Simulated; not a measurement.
**Barrier of one jump, H in GaP**

All numbers below come from an electronic-structure code, DFT PBE, scalar-relativistic, plane waves, PAW. Run with 420 eV cutoff, 2×3×3 k-mesh, shifted by half a step, Gaussian smearing of 0.02 eV, no spin polarisation.

Host crystal, relaxed:

```
CELL_PARAMETERS angstrom
3.88110 0.00000 0.00000
-1.94055 3.36113 0.00000
0.00000 0.00000 6.39383
ATOMIC_POSITIONS crystal
Ga 0.66667 0.33333 0.49995
Ga 0.33333 0.66667 0.99995
P 0.66667 0.33333 0.87405
P 0.33333 0.66667 0.37405
```

In a supercell of 12 host sites with charge -1, interstitial H hops to an equivalent place, moving 3.20 Å between the relaxed ends. Climbing-image nudged elastic band at fixed cell with images 0 (start) to 6 (end), the path measured over all atoms, converged to 0.05 eV/Å; the order of the saddle wasn't checked, and the small cell leaves errors of about a tenth of an eV. Zero-point motion and tunnelling, which matter for H, are left out.

Supercell rows in host cell vectors: 0 0 1; -2 -1 0; 1 -1 0. H was set at (0.000, 0.000, 0.179) of the host cell.

At the relaxed start H has 1 Ga at 1.70 Å.

Question: What barrier does the band give, and what surrounds the atom at the top?

Answer: 1.01 eV at image 3, where H has 1 Ga at 2.21 Å, 2 Ga at 2.22 Å, 3 P at 2.39 Å.

Cost: 1 run of about 11 core-minutes, on Arm Neoverse V1 (shared hosts).